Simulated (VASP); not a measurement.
TlCl in VASP: the effect of functional

TlCl:

```
Tl Cl
1.0
     0.00000    3.21955    3.21955
     3.21955    0.00000    3.21955
     3.21955    3.21955    0.00000
Tl Cl
1 1
Direct
  0.00000 0.00000 0.00000
  0.50000 0.50000 0.50000
```

The cell comes from a database or a generator and needn't be the stable form of this composition.

Alike in all runs:

| Item | Value |
| --- | --- |
| Program | VASP 6.6.1 |
| Task | band structure |
| Cutoff | 520 eV |
| k mesh | 7 × 7 × 7 |
| Occupations | fermi-dirac, width 0.05 eV |
| Spin | no spin polarisation |

```tsv
functional	potentials or basis	pressure (GPa)
LDA	VASP PAW LDA potentials, release 64 (Tl_d, Cl)	?
PBE	VASP PAW PBE potentials, release 64 (Tl_d, Cl)	0.8
PBEsol	VASP PAW PBE potentials, release 64 (Tl_d, Cl)	-1.1
RPBE	VASP PAW PBE potentials, release 64 (Tl_d, Cl)	2.6
revPBE	VASP PAW PBE potentials, release 64 (Tl_d, Cl)	2.1
BLYP	VASP PAW PBE potentials, release 64 (Tl_d, Cl)	2.3
AM05	VASP PAW PBE potentials, release 64 (Tl_d, Cl)	-0.1
PW91	VASP PAW PBE potentials, release 64 (Tl_d, Cl)	0.6
r2SCAN	VASP PAW PBE potentials, release 64 (Tl_d, Cl)	-0.1
SCAN	VASP PAW PBE potentials, release 64 (Tl_d, Cl)	-0.4
TPSS	VASP PAW PBE potentials, release 64 (Tl_d, Cl)	0.6
```

What does the run with functional LDA give?

Pressure -2.6 GPa.

Caveats: the PAW data sets were made with another functional, which shifts forces and pressure a little (some runs).

Time and hardware: 11 timed runs behind this (inputs of 2 atoms) took 50 s to 4.1 min of wall time each (median 53 s), on one MPI rank of Intel Xeon 6975P-C (Granite Rapids). For example: LDA band structure, 50 s; PBEsol band structure, 53 s; RPBE band structure, 53 s; AM05 band structure, 54 s; SCAN band structure, 3.4 min; TPSS band structure, 4.1 min. Each time covers all that its run computed. The hosts were shared with other jobs.
